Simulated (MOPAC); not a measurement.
# PM7 on Te2Mo: a test of settings, part 2 of 2

Aim: start from a run with usual settings and see what each changed setting does to the results.

MOPAC 23.2.5. Earlier steps stand in the parts before.

## Step 9: Change: cluster = 4x4x2

Input file run.mop:

```
PM7 1SCF GRADIENTS AUX(PRECISION=6) THREADS=1
crystal as a cluster of 4x4x2 conventional cells

Te -0.000000 1 2.042161 1 6.030689 1
Te -0.000000 1 2.042161 1 1.796136 1
Mo 0.000000 1 0.000000 1 0.000000 1
Te -0.000000 1 2.042161 1 13.857514 1
Te -0.000000 1 2.042161 1 9.622961 1
Mo 0.000000 1 0.000000 1 7.826825 1
Te -1.768563 1 5.105402 1 6.030689 1
Te -1.768563 1 5.105402 1 1.796136 1
Mo -1.768563 1 3.063241 1 0.000000 1
Te -1.768563 1 5.105402 1 13.857514 1
Te -1.768563 1 5.105402 1 9.622961 1
Mo -1.768563 1 3.063241 1 7.826825 1
Te -3.537127 1 8.168644 1 6.030689 1
Te -3.537127 1 8.168644 1 1.796136 1
Mo -3.537127 1 6.126483 1 0.000000 1
Te -3.537127 1 8.168644 1 13.857514 1
Te -3.537127 1 8.168644 1 9.622961 1
Mo -3.537127 1 6.126483 1 7.826825 1
Te -5.305690 1 11.231885 1 6.030689 1
Te -5.305690 1 11.231885 1 1.796136 1
Mo -5.305690 1 9.189724 1 0.000000 1
Te -5.305690 1 11.231885 1 13.857514 1
Te -5.305690 1 11.231885 1 9.622961 1
Mo -5.305690 1 9.189724 1 7.826825 1
Te 3.537127 1 2.042161 1 6.030689 1
Te 3.537127 1 2.042161 1 1.796136 1
Mo 3.537127 1 0.000000 1 0.000000 1
Te 3.537127 1 2.042161 1 13.857514 1
Te 3.537127 1 2.042161 1 9.622961 1
Mo 3.537127 1 0.000000 1 7.826825 1
Te 1.768563 1 5.105402 1 6.030689 1
Te 1.768563 1 5.105402 1 1.796136 1
Mo 1.768563 1 3.063241 1 0.000000 1
Te 1.768563 1 5.105402 1 13.857514 1
Te 1.768563 1 5.105402 1 9.622961 1
Mo 1.768563 1 3.063241 1 7.826825 1
Te -0.000000 1 8.168644 1 6.030689 1
Te -0.000000 1 8.168644 1 1.796136 1
Mo -0.000000 1 6.126483 1 0.000000 1
Te -0.000000 1 8.168644 1 13.857514 1
Te -0.000000 1 8.168644 1 9.622961 1
Mo -0.000000 1 6.126483 1 7.826825 1
Te -1.768563 1 11.231885 1 6.030689 1
Te -1.768563 1 11.231885 1 1.796136 1
Mo -1.768563 1 9.189724 1 0.000000 1
Te -1.768563 1 11.231885 1 13.857514 1
Te -1.768563 1 11.231885 1 9.622961 1
Mo -1.768563 1 9.189724 1 7.826825 1
Te 7.074253 1 2.042161 1 6.030689 1
Te 7.074253 1 2.042161 1 1.796136 1
Mo 7.074253 1 0.000000 1 0.000000 1
Te 7.074253 1 2.042161 1 13.857514 1
Te 7.074253 1 2.042161 1 9.622961 1
Mo 7.074253 1 0.000000 1 7.826825 1
Te 5.305690 1 5.105402 1 6.030689 1
Te 5.305690 1 5.105402 1 1.796136 1
Mo 5.305690 1 3.063241 1 0.000000 1
Te 5.305690 1 5.105402 1 13.857514 1
Te 5.305690 1 5.105402 1 9.622961 1
Mo 5.305690 1 3.063241 1 7.826825 1
Te 3.537127 1 8.168644 1 6.030689 1
Te 3.537127 1 8.168644 1 1.796136 1
Mo 3.537127 1 6.126483 1 0.000000 1
Te 3.537127 1 8.168644 1 13.857514 1
Te 3.537127 1 8.168644 1 9.622961 1
Mo 3.537127 1 6.126483 1 7.826825 1
Te 1.768563 1 11.231885 1 6.030689 1
Te 1.768563 1 11.231885 1 1.796136 1
Mo 1.768563 1 9.189724 1 0.000000 1
Te 1.768563 1 11.231885 1 13.857514 1
Te 1.768563 1 11.231885 1 9.622961 1
Mo 1.768563 1 9.189724 1 7.826825 1
Te 10.611380 1 2.042161 1 6.030689 1
Te 10.611380 1 2.042161 1 1.796136 1
Mo 10.611380 1 0.000000 1 0.000000 1
Te 10.611380 1 2.042161 1 13.857514 1
Te 10.611380 1 2.042161 1 9.622961 1
Mo 10.611380 1 0.000000 1 7.826825 1
Te 8.842816 1 5.105402 1 6.030689 1
Te 8.842816 1 5.105402 1 1.796136 1
Mo 8.842816 1 3.063241 1 0.000000 1
Te 8.842816 1 5.105402 1 13.857514 1
Te 8.842816 1 5.105402 1 9.622961 1
Mo 8.842816 1 3.063241 1 7.826825 1
Te 7.074253 1 8.168644 1 6.030689 1
Te 7.074253 1 8.168644 1 1.796136 1
Mo 7.074253 1 6.126483 1 0.000000 1
Te 7.074253 1 8.168644 1 13.857514 1
Te 7.074253 1 8.168644 1 9.622961 1
Mo 7.074253 1 6.126483 1 7.826825 1
Te 5.305690 1 11.231885 1 6.030689 1
Te 5.305690 1 11.231885 1 1.796136 1
Mo 5.305690 1 9.189724 1 0.000000 1
Te 5.305690 1 11.231885 1 13.857514 1
Te 5.305690 1 11.231885 1 9.622961 1
Mo 5.305690 1 9.189724 1 7.826825 1
Tv 14.148506 1 0.000000 1 0.000000 1
Tv -7.074253 1 12.252966 1 0.000000 1
Tv 0.000000 1 0.000000 1 15.653650 1
```

Run with:

```sh
$ mopac run.mop
```

What it wrote, shortened:

```text
[...]
           Empirical Formula: Te64 Mo32  =    96 atoms
[...]
     SCF FIELD WAS ACHIEVED
[...]
                                                       MOPAC v23.2.5 Linux
          FINAL HEAT OF FORMATION =      36117.12347 KCAL/MOL =  151114.04462 KJ/MOL
          Calculated Heat of Formation is very large, re-run using keyword 'CHECK'
          H.o.F. per unit cell    =       1128.66011 KCAL, for 32 unit cells, unit cell = Te2 Mo1
          GRADIENT NORM           =      25090.95655          =       2560.83494 PER ATOM
          IONIZATION POTENTIAL    =          6.235128 EV
          HOMO LUMO ENERGIES (EV) =         -6.235 -2.315
          NO. OF FILLED LEVELS    =        288
          MOLECULAR WEIGHT        =      11236.4800         POINT GROUP:  C1
          VOLUME OF UNIT CELL     =       2713.735 CUBIC ANGSTROMS
          DENSITY                 =          6.876 GRAMS/CC
[...]
              NET ATOMIC CHARGES AND DIPOLE CONTRIBUTIONS
  ATOM NO.   TYPE          CHARGE      No. of ELECS.   s-Pop       p-Pop       d-Pop
    1         Te          -0.194885        6.1949     1.75960     4.43529
    2         Te          -0.194885        6.1949     1.75960     4.43529
    3         Mo           0.389769        5.6102     0.81073     0.08859     4.71091
    4         Te          -0.194885        6.1949     1.75960     4.43529
    5         Te          -0.194885        6.1949     1.75960     4.43529
    6         Mo           0.389769        5.6102     0.81073     0.08859     4.71091
    7         Te          -0.194885        6.1949     1.75960     4.43529
    8         Te          -0.194885        6.1949     1.75960     4.43529
    9         Mo           0.389769        5.6102     0.81073     0.08859     4.71091
   10         Te          -0.194885        6.1949     1.75960     4.43529
   11         Te          -0.194885        6.1949     1.75960     4.43529
   12         Mo           0.389769        5.6102     0.81073     0.08859     4.71091
[...]
 * JOB ENDED NORMALLY *
[...]
```

Against the reference run the gap moves by +0.28 eV and the energy by +19.9 meV/atom. Another cluster folds other k-points onto the zone centre, and changes which images the real-space sums reach. The state is unphysical (a heat of formation of +376 kcal/mol an atom), so these numbers say nothing of the crystal.

## Step 10: Results

This closing draws on all 2 parts.

| change | ends | gap (eV) | energy (meV/atom) | pressure (GPa) |
| --- | --- | --- | --- | --- |
| none | converged | 3.64 | 0 | – |
| method = MNDO | refused | – | – | – |
| method = PM6-D3H4 | converged | -0.04 | – | – |
| CUTOFP = 10 | converged | +0.03 | -8.6 | – |
| method = RM1 | refused | – | – | – |
| ITRY = 3 | not converged | – | – | – |
| cluster = 1x1x1 | refused | – | – | – |
| cluster = 4x4x2 | converged | +0.28 | +19.9 | – |

The first row holds values, the others changes from it. Keys are the program's: temperature in eV (tblite) or K (CP2K), cutoffs in Ry, CUTOFP in Å. Among the numerical settings, cluster = 4x4x2 moves the energy most (+19.9 meV/atom). 4 of the 7 changes gave no result. The reference state itself is unphysical, so no row gives a property of the crystal; the table shows only how the method answers to its settings.
